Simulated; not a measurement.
# SrPb3, one cell by several methods

```yaml
crystal:
  lattice:
    - [4.95500, 0.00000, 0.00000]
    - [0.00000, 4.95500, 0.00000]
    - [0.00000, 0.00000, 5.02500]
  atoms:
    - { symbol: Sr, position: [0.00000, 0.00000, 0.00000] }
    - { symbol: Pb, position: [0.50000, 0.50000, 0.00000] }
    - { symbol: Pb, position: [0.00000, 0.50000, 0.50000] }
    - { symbol: Pb, position: [0.50000, 0.00000, 0.50000] }
```

Atoms are numbered in the order listed.

The cell is COD entry 1523141, as deposited and not checked against the literature; nothing was relaxed. It is an old determination, and later ones may differ.

Spin–orbit coupling is left out, though it moves levels of the heavy atoms by tenths of an eV or more.

All numbers are computed: DFT, PBE, PAW with the program's default frozen-core files, scalar-relativistic; DFT, PBE, all-electron PAW with datasets made for the crystal, scalar-relativistic; DFT, PBE, all-electron LAPW, scalar-relativistic.

For PAW: a Γ-centred 7×7×7 k mesh, Fermi–Dirac smearing of 0.03 eV, cutoff 420 eV, no spin polarisation. The crystal-made all-electron datasets (AE datasets) take a cutoff of 260 eV at this cell. LAPW targets a basis error of 1 meV/atom. The runs share mesh, smearing and spin set-up. Plane-wave (PAW) pressures include the program's estimate of the Pulay term.

Stress and pressure are positive in compression.

No spin–orbit coupling: at heavy atoms the gradients can be off by tens of per cent for that reason.

In a metal, gradients converge slowly with the k mesh: the values move by tens of per cent from one mesh to another, at times in sign, so only the comparison on one mesh counts.

Levels count from the Fermi level.

```json
{"quantity": "pressure (GPa)", "PAW": "1.69", "AE datasets": "1.70", "LAPW": "1.70"}
{"quantity": "stress xx (GPa)", "PAW": "1.82", "AE datasets": "1.82", "LAPW": "1.82"}
{"quantity": "stress zz (GPa)", "PAW": "1.44", "AE datasets": "1.44", "LAPW": "1.44"}
{"quantity": "highest filled level at A (eV)", "PAW": "-2.774", "AE datasets": "-2.774", "LAPW": "-2.774"}
{"quantity": "lowest empty level at A (eV)", "PAW": "1.964", "AE datasets": "1.963", "LAPW": "1.963"}
{"quantity": "highest filled level at X (eV)", "PAW": "-0.457", "AE datasets": "-0.457", "LAPW": "-0.457"}
{"quantity": "lowest empty level at X (eV)", "PAW": "0.187", "AE datasets": "0.187", "LAPW": "0.187"}
{"quantity": "highest filled level at Z (eV)", "PAW": "-0.470", "AE datasets": "-0.470", "LAPW": "-0.470"}
{"quantity": "lowest empty level at Z (eV)", "PAW": "0.265", "AE datasets": "0.265", "LAPW": "0.265"}
{"quantity": "field gradient Vzz at Pb2 (10²¹ V/m²)", "PAW": "28.98", "AE datasets": "28.94", "LAPW": "–"}
{"quantity": "field gradient Vzz at Pb3 (10²¹ V/m²)", "PAW": "26.47", "AE datasets": "26.44", "LAPW": "–"}
```

PAW's pressure differs from the LAPW value by about 0.01 GPa or less.

Cost: 3 timed runs behind this (inputs of 4 atoms) took 44 s to 2.2 min of wall time each, on one thread (processor not recorded). The program was a development build.
